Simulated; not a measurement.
# MnNi3 (Pm-3m): reference runs

Reference runs on MnNi3: the cell as given and a disturbed copy, and energy against volume gives the equilibrium volume and stiffness.

All numbers are computed with an electronic-structure code; they aren't measurements. Logs are shortened: lines on timing, memory, paths and dates and some standing lists are left out, and cuts for length are marked.

## Step 1: Starting point

The structure is cubic, space group Pm-3m (No. 221). Conventional cell: a = 3.593 Å, b = 3.593 Å, c = 3.593 Å, α = 90.00°, β = 90.00°, γ = 90.00°. Ni (site symmetry 4/mmm) is surrounded by 8 Ni at 2.54 Å and 4 Mn at 2.54 Å. Around Mn (site symmetry m-3m) lie 12 Ni at 2.54 Å.

## Step 2: Single point, PBE, collinear spin, ferromagnetic start

input.yaml

```yaml
crystal:
  lattice:
    - [3.593, 0.0, 0.0]
    - [0.0, 3.593, 0.0]
    - [0.0, 0.0, 3.593]
  atoms:
    - { symbol: Ni, position: [0.5, 0.5, 0.0], spin: 1.0 }
    - { symbol: Ni, position: [0.5, 0.0, 0.5], spin: 1.0 }
    - { symbol: Ni, position: [0.0, 0.5, 0.5], spin: 1.0 }
    - { symbol: Mn, position: [0.0, 0.0, 0.0], spin: 4.0 }
hamiltonian:
  xc: pbe
  pseudopotentials: { kind: paw }
magnetization:
  spin_polarized: true
kpoints:
  mp_grid: { grid: [7, 7, 7] }
scf:
  occupations: { method: fermi_dirac, width: 0.05 }
output:
  forces: true
  stress: true
  eigenvalues: true
```

Potentials or basis: built-in PAW.

Command:

```
dft run input.yaml --threads 2 --pin off --max-ram 5120MiB --backend cpu --events-out ev --progress --plain --runs-dir out
```

The program printed:

```text
Warning: RAYON_NUM_THREADS=2 ignored (pool sized by the plan → 2); use --threads N
Engine: dft, aarch64-unknown-linux-gnu
Pseudopotentials: kind: paw
Pseudopotential: Ni, paw, valence charge 18, recommended cutoff 420 eV (normal), Ni.paw
Pseudopotential: Mn, paw, valence charge 15, recommended cutoff 420 eV (normal), Mn.paw
Functional definition: PBE
  parameter kappa = 0.804
  parameter beta = 0.06672455060314922
  exchange = pbe_x(kappa = kappa, mu = beta*pi^2/3)
  correlation = pbe_c(beta = beta)
Crystal: 4 atoms, lattice volume = 46.384 Å³
Basis set: ecut = 420 eV, 925 PW (Γ), exchange–correlation on 50×50×50 points (8 copies of the dense FFT grid, shifted against one another)
Bands: 46, of which v1, the nominal top of the filled ones, is band 35 counted from 1 (34 counted from 0)
Symmetry: 48 space group operations
Space group: Pm-3m (ITA 221), of the structure as read, at distance tolerance 3.6e-5 Å
Magnetic group: BNS 221.92 (UNI 1594), of the structure as read, at distance tolerance 3.6e-5 Å
k-points: 20 of 343
Non-local potential: Ni, projectors of the file, l = 0: 3, l = 1: 2, l = 2: 3, l = 3: 1
Non-local potential: Mn, projectors of the file, l = 0: 3, l = 1: 2, l = 2: 3, l = 3: 1
PAW form: soft (Blöchl's): semilocal exchange-correlation on the pseudo side does not see the compensation charge
PAW one-centre angular grid: Ni, 590 points (default); XC on 64 Gauss nodes
PAW one-centre angular grid: Mn, 590 points (default); XC on 64 Gauss nodes
Initial density: superposition of atomic densities (chi_scale 0.1, normalization cell)
Starting moments: Σ|m| = 7 μB on 4 of 4 sites
Initial wavefunctions: pseudopotential atomic-orbital guess
Functional: x = pbe(κ = 0.804, μ = 0.2195149727645171), c = pbe(β = 0.06672455060314922)
SCF iter   1: F=—  HF=-21416.411729 eV  |F-HF|=—  |Δ(HF+E_count)|=         —  Δρ=9.65e-2 (↑9.65e-2 ↓4.37e-2)  dr2=2.58e0  dr2_m=1.50e0  M=4.720 μB ∫|m|=4.960 μB  β_m=0.30  ethr=3.10e-3  ⟨swp⟩=5.3  Hψ=6015  notcnv=0  defer=15
Mixer restart at iter 1: flushing history
preconditioner: auto → Kerker (q_TF=auto, 2.915 Å⁻¹)  [metal: Δε(μ)=0.014 eV  Ē_g=8.580 eV  σ=0.050 eV  W_gap=0.07  n_scr=18 (ndim 8)  ℏωp=33.2 eV  f_vac=0.000  D(μ)=5.08/eV (n_scr^D=80)]
spin=Collinear: Kerker preconditioning applied to the charge; magnetization (m = ρ↑ − ρ↓) channel mixes plain (no charge-response kernel on spin).
SCF iter   2: F=—  HF=-21415.558979 eV  |F-HF|=—  |Δ(HF+E_count)|=   8.53e-1  Δρ=3.95e-2 (↑3.10e-2 ↓3.95e-2)  dr2=3.06e-1  dr2_m=4.24e-1  M=4.844 μB ∫|m|=5.128 μB  β_m=0.35  ethr=3.10e-3  ⟨swp⟩=2.8  Hψ=3062  notcnv=0  defer=134
SCF iter   3: F=—  HF=-21416.815736 eV  |F-HF|=—  |Δ(HF+E_count)|=    1.26e0  Δρ=2.84e-2 (↑1.19e-2 ↓2.84e-2)  dr2=1.22e-1  dr2_m=1.40e-1  M=4.898 μB ∫|m|=5.241 μB  β_m=0.57  ethr=4.44e-4  ⟨swp⟩=2.8  Hψ=2857  notcnv=0  defer=134
[... 11 lines left out ...]
SCF 1 converged in 14 iterations: F = -21418.444018 eV  dr2 = 2.22e-9
SCF converged after 14 iterations
Magnetization: 4.8820 μB (36.9410 up, 32.0590 down)
Absolute magnetization: 5.3607 μB (∫|ρ↑−ρ↓|, with the PAW one-centre terms)
Spin contamination: 0.1757 ħ² per cell (⟨S²⟩ above its minimum at these occupations)
Per-site moments (μB) at R_I (Å): [(0.5732668254252897, 1.048011799231347), (0.5732668254252917, 1.048011799231347), (0.5732668254252903, 1.048011799231347), (3.216207438271966, 1.048011799231347)]
Free energy (F): -21418.444018 eV
Harris-Foulkes:  -21418.444018 eV  (|F-HF|=2.15e-9)
Internal energy: -21418.417896 eV  (E = F + TS)
E sigma→0 (E₀):  -21418.430957 eV
Entropy (-TS):   -0.026122 eV (-6.531 meV/atom)
Fermi energy:    17.237388 eV
--- Per-component energies (eV) ---
  E_band       = -1093.524831
  E_kinetic    = 1148.790868
  E_local      = -12343.697150  (includes V_loc(G=0)·N_el)
  E_nonlocal   = 2150.295677
  E_hartree    = 5149.959544
  E_xc         = -367.401609
  E_vxc        = -472.609960  (∫ρ·V_xc dr)
  E_paw        = -6190.610127  (= ΣΔE_a)
  E_vpaw       = -1876.225892  (= ΣTr[D̂ρ^β])
  E_aug_tail   = 0.001394  (compensation charges beyond the density's cutoff)
  E_ewald      = -10965.756493
  E_smearing   = -0.026122  (= −TS)
  E_closure    = -0.000000  (closes the sum)
  Σ components = -21418.444018   (vs F -21418.444018, Δ=0.00e0)
--- Forces (eV/Å), atoms counted from 1 ---
  atom   1  Ni    -0.00000000     0.00000000     0.00000000
  atom   2  Ni    -0.00000000    -0.00000000     0.00000000
  atom   3  Ni     0.00000000    -0.00000000    -0.00000000
  atom   4  Mn    -0.00000000    -0.00000000     0.00000000
  max |Σ_I F_I| component: 4.08e-29 eV/Å
--- Stress (GPa, compression-positive) ---
       -3.994608       0.000000       0.000000
        0.000000      -3.994608       0.000000
        0.000000       0.000000      -3.994608
  P = ⅓ Tr σ = -3.9946 GPa (-39.946 kbar)
--- Band table (eV; the first three rows and the last of 40) ---
  k-point 0 ↑: bands = ["-86.1978", "-86.1728", "-86.1728", "-63.2642", "-46.6245", "-46.6245", "-46.6245", "-46.5555", "-46.5555", "-46.5555", "-46.5080", "-46.5080", "-46.5080", "-32.0029", "-32.0029", "-32.0029", "8.6287", "12.5448", "12.5448", "13.1089", "13.2600", "13.2600", "13.2600", "15.0533", "15.0533", "15.0533", "16.1556", "16.1556", "16.6394", "16.7984", "16.7984", "16.7984", "17.0111", "17.0111", "17.3553", "17.3553", "17.3553", "19.6767", "19.6767", "19.6767", "26.1843", "26.1843", "26.6891", "31.0321", "31.0321", "31.0321"]
  k-point 1 ↑: bands = ["-86.1967", "-86.1739", "-86.1728", "-63.2642", "-46.6213", "-46.6213", "-46.6190", "-46.5564", "-46.5564", "-46.5557", "-46.5138", "-46.5103", "-46.5103", "-32.0044", "-32.0030", "-32.0030", "8.8859", "12.6121", "12.6759", "13.1999", "13.3416", "13.3509", "13.3509", "14.9570", "15.1281", "15.1281", "16.0667", "16.1901", "16.4208", "16.4208", "16.5543", "16.7986", "16.8944", "16.9399", "17.0342", "17.0342", "17.3545", "18.5383", "20.4506", "20.4506", "26.2459", "26.5252", "27.9713", "30.1841", "30.1841", "30.2558"]
  k-point 2 ↑: bands = ["-86.1938", "-86.1769", "-86.1728", "-63.2641", "-46.6128", "-46.6128", "-46.6034", "-46.5592", "-46.5592", "-46.5561", "-46.5301", "-46.5158", "-46.5158", "-32.0078", "-32.0033", "-32.0033", "9.6322", "12.6061", "13.0112", "13.4683", "13.5740", "13.6255", "13.6255", "14.6917", "15.3477", "15.3477", "15.5694", "15.5694", "15.8291", "16.2791", "16.3043", "16.5478", "16.6064", "16.6064", "16.7652", "16.7832", "16.7990", "17.3529", "22.0061", "22.0061", "26.4577", "26.6884", "28.1001", "28.1001", "28.8592", "29.7806"]
  k-point 19 ↓: bands = ["-85.4169", "-85.4156", "-85.4156", "-59.6810", "-45.8892", "-45.8852", "-45.8852", "-45.8832", "-45.7878", "-45.7878", "-45.7870", "-45.7415", "-45.7415", "-28.4991", "-28.4988", "-28.4988", "13.0918", "13.3408", "13.3408", "13.4683", "15.6096", "15.6096", "15.6599", "15.7371", "15.8959", "15.8959", "16.1252", "16.1252", "16.3972", "16.6344", "16.6344", "16.9883", "17.4971", "17.9753", "17.9753", "18.8366", "18.8366", "19.3534", "19.7583", "19.7583", "24.0339", "24.0339", "24.3270", "25.1631", "37.3299", "37.3299"]
```

Run time: 6.8 s. Hardware: 2 threads of Arm Neoverse V1, shared host; peak memory 0.43 GiB.

Results:

| Property | Result |
| --- | --- |
| Free energy | -21418.4440 eV |
| Pressure | -4.0 GPa |
| Band gap on the k mesh | none (metal or under the smearing width) |
| Net moment | 4.88 μB per cell |
| Absolute moment | 5.36 μB per cell |
| Site moments | Ni +0.57; Mn +3.22 μB |

(Continued in part 2 of 3.)
